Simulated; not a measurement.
## YbNi2B2C

Method: r²SCAN, scalar-relativistic; collinear spin; PAW, 500 eV, Γ-centred 12×12×12 mesh, 0.05 eV Gaussian smearing; PAW files: the program's generated set soft_2.

```xyz
6
Lattice="-1.7488 1.7488 5.1718 1.7488 -1.7488 5.1718 1.7488 1.7488 -5.1718" Properties=species:S:1:pos:R:3 pbc="T T T"
B     0.0000    0.0000    3.6908
B     0.0000    0.0000    6.6529
C     0.0000    0.0000    5.1718
Ni    0.0000    1.7488    2.5859
Ni    1.7488    0.0000    2.5859
Yb    0.0000    0.0000    0.0000
```

The chain of runs began from a structure of the Materials Project database, expanded in volume; all values here are this work's own. Such entries can be computed or ordered models and not known phases.

Magnetic state: non-magnetic, site spin moments none.

Cell and atoms are those of this level's equilibrium.

Path: Γ–X–P–N–Γ–M–S | S0–Γ | X–R | G–M, with Γ = (0.000, 0.000, 0.000), X = (0.000, 0.000, 0.500), P = (0.250, 0.250, 0.250), N = (0.000, 0.500, 0.000), M = (0.500, 0.500, -0.500), S = (0.279, 0.721, -0.279), S0 = (-0.279, 0.279, 0.279), R = (-0.057, 0.057, 0.500), G = (0.500, 0.500, -0.057) in reciprocal vectors of the calculation's cell.

Levels between -5 and 3 eV from the Fermi level at the path's named points (both spins alike):
| point | below E_F (eV) | above E_F (eV) |
| --- | --- | --- |
| Γ | -4.45 -4.45 -3.75 -2.74 -2.34 -2.34 -1.89 -1.52 -1.52 -1.23 -0.45 -0.45 -0.42 -0.41 -0.41 -0.35 -0.32 -0.32 | 0.28 0.28 0.56 0.99 |
| X | -4.25 -4.12 -3.18 -3.07 -3.05 -2.84 -2.55 -2.06 -1.47 -1.47 -1.39 -1.13 -0.47 -0.39 -0.38 -0.38 -0.35 -0.31 -0.24 | 0.20 2.27 |
| P | -4.12 -3.77 -3.77 -3.07 -2.88 -2.88 -2.56 -1.93 -1.93 -1.47 -1.46 -0.55 -0.55 -0.38 -0.38 -0.38 -0.35 -0.31 -0.01 -0.01 |  |
| N | -4.66 -3.92 -3.47 -2.60 -2.54 -2.54 -2.43 -2.19 -2.15 -1.93 -1.60 -0.51 -0.46 -0.43 -0.38 -0.33 -0.32 -0.30 | 1.25 2.25 |
| M | -4.08 -4.08 -3.75 -3.48 -3.48 -2.13 -2.12 -1.95 -1.38 -1.38 -1.22 -0.45 -0.44 -0.44 -0.43 -0.42 -0.38 -0.09 -0.09 | 1.61 2.95 2.95 |
| S and S0 | -4.58 -3.88 -3.61 -2.81 -2.69 -2.26 -2.17 -2.15 -2.10 -1.84 -1.69 -0.46 -0.46 -0.43 -0.35 -0.33 -0.31 -0.27 | 1.49 1.63 |
| R and G | -4.39 -4.18 -3.15 -3.14 -3.07 -2.79 -2.60 -1.90 -1.71 -1.48 -1.13 -1.05 -0.47 -0.39 -0.39 -0.38 -0.36 -0.30 -0.24 | 0.38 2.28 |

Task: By these bands, is it a metal or an insulator, and if it has a gap, where are the band edges on this path?

Result: A metal: bands cross the Fermi level.

Without a U the 4f levels of Yb lie too near the Fermi level, so their share of the states there, and what hangs on it, is overstated. For elements this heavy, spin–orbit coupling would shift levels and gaps; it isn't included here. The run wasn't fully tested for a lower electronic state. The starting moments died out; a magnetic state reached from other starts isn't excluded.

Time and hardware: the run behind this (6 atoms in its input, 2 SCF iterations) took 3.2 min on 4 threads of Intel Xeon Platinum 8175M (Skylake/Cascade Lake), with a peak memory of 2.2 GiB. Command: `dft run input.yaml --threads 4 --pin off --max-ram 7168MiB --backend cpu --events-out ev --progress --plain --runs-dir out`. The host was shared, and the program was a development build.
